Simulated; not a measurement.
## YSn$_{3}$: computed DOS

```
Y Sn
1.0
     4.66600    0.00000    0.00000
     0.00000    4.66600    0.00000
     0.00000    0.00000    4.66600
Y Sn
1 3
Direct
  0.00000 0.00000 0.00000
  0.00000 0.50000 0.50000
  0.50000 0.00000 0.50000
  0.50000 0.50000 0.00000
```

The cell is COD entry 4343790, as deposited and not checked against the literature; nothing was relaxed.

Spin polarisation is left out, and whether a magnetic state lies lower isn't shown here.

No spin–orbit coupling, which matters for the heavy atoms here.

These are results of DFT, PBE, all-electron LAPW, scalar-relativistic, not measurements.

Numerical set-up: a Γ-centred 8×8×8 k mesh, Fermi–Dirac smearing of 0.05 eV, basis error target 1 meV/atom, no spin polarisation.

States per eV and cell, averaged over 0.6 eV, from -11.2 to 3.6 eV, with energies (bin centres) from the Fermi level; empty bins are left out. The partial columns, the largest 5 alone, are projections on Löwdin-orthogonalised atomic shells (those that the program's projection atoms carry: the occupied ones and, for some elements, an empty d or f shell; other empty shells have no column), summed over atoms of an element. Weights on diffuse s and p shells depend on that basis and aren't pure angular character.

```csv
E (eV),total,Sn 5p,Y 4d,Sn 5s,Y 5s,Y 4p
-11.0,0.08,0.01,0.00,0.05,0.02,0.00
-10.4,0.48,0.08,0.00,0.29,0.09,0.00
-9.8,0.90,0.23,0.02,0.55,0.08,0.01
-9.2,1.02,0.29,0.06,0.62,0.03,0.01
-8.6,0.74,0.22,0.08,0.42,0.02,0.00
-8.0,1.16,0.34,0.08,0.67,0.05,0.01
-7.4,1.99,0.45,0.18,1.31,0.03,0.02
-6.8,1.48,0.33,0.18,0.95,0.01,0.01
-6.2,1.10,0.24,0.13,0.70,0.01,0.00
-5.6,0.80,0.14,0.10,0.55,0.00,0.00
-5.0,0.25,0.04,0.03,0.18,0.00,0.00
-4.4,0.91,0.70,0.08,0.05,0.06,0.00
-3.8,1.55,1.19,0.15,0.11,0.07,0.01
-3.2,2.43,1.87,0.33,0.14,0.04,0.02
-2.6,2.66,1.86,0.58,0.16,0.02,0.02
-2.0,2.44,1.50,0.60,0.26,0.03,0.01
-1.4,1.60,0.96,0.36,0.23,0.01,0.00
-0.8,1.84,1.05,0.45,0.26,0.03,0.00
-0.2,1.84,1.03,0.50,0.21,0.03,0.00
0.4,2.40,1.24,0.70,0.31,0.05,0.00
1.0,2.87,1.14,1.11,0.30,0.19,0.00
1.6,3.71,0.94,2.15,0.24,0.17,0.00
2.2,4.39,1.08,2.48,0.34,0.19,0.00
2.8,3.84,1.44,1.51,0.30,0.18,0.00
3.4,3.32,1.47,0.97,0.22,0.16,0.00
```

(1) Where is the centre of the filled Y 4d states between -14 eV and the top of the filled states?

## Answers

(1) -3.18 eV from the Fermi level.

Cost: the run behind this (4 atoms in its input) took 57 s of wall time on one thread (processor not recorded). The program was a development build.
